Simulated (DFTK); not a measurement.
HfOs under changes of volume

One of the cells (16.990 Å³/atom); the others are scaled copies at fixed shape and fractional positions:

```
CELL_PARAMETERS angstrom
3.23900 0.00000 0.00000
0.00000 3.23900 0.00000
0.00000 0.00000 3.23900
ATOMIC_POSITIONS crystal
Os 0.50000 0.50000 0.50000
Hf 0.00000 0.00000 0.00000
```

```yaml
Program: DFTK 0.8.2
Functional: PBE
Potentials_or_basis: dojo.nc.sr.pbe.v0_4_1.standard.upf (PBE)
Cutoff: 1007 eV
k_mesh: 8 × 8 × 8
Occupations: fermi-dirac, width 0.05 eV
Spin: no spin polarisation
```

| volume (Å³/atom) | energy over the lowest point (meV/atom) | pressure (GPa) |
| --- | --- | --- |
| 15.971 | 83.15 | 21.1 |
| 16.311 | 44.78 | 15.0 |
| 16.651 | 18.75 | 9.4 |
| 16.990 | ? | ? |
| 17.330 | 0.00 | -0.3 |
| 17.670 | 5.11 | -4.4 |
| 18.010 | 18.56 | -8.2 |

What does the run at 16.990 Å³/atom give?

Energy over the lowest point 4.18 meV/atom; pressure 4.3 GPa.

Worked out: A Birch-Murnaghan fit of order 3 (a polynomial in V^(-2/3)) to the other rows has its minimum at 17.31 Å³/atom with B0 = V·E''(V) = 225 GPa and B' = 4.0. It gives 4.29 meV/atom at 16.990 Å³/atom, against the run's 4.18, and -dE/dV = 4.4 GPa, against 4.3.

Energies are extrapolated to zero smearing.

Cost: 7 timed runs behind this (PBE single point; inputs of 2 atoms) needed 38 to 51 s of wall time each (median 39 s), on one thread of Intel Xeon Platinum 8488C (Sapphire Rapids). Launch command: `julia --threads=1 run.jl`. The hosts were shared with other jobs, which can slow a run.
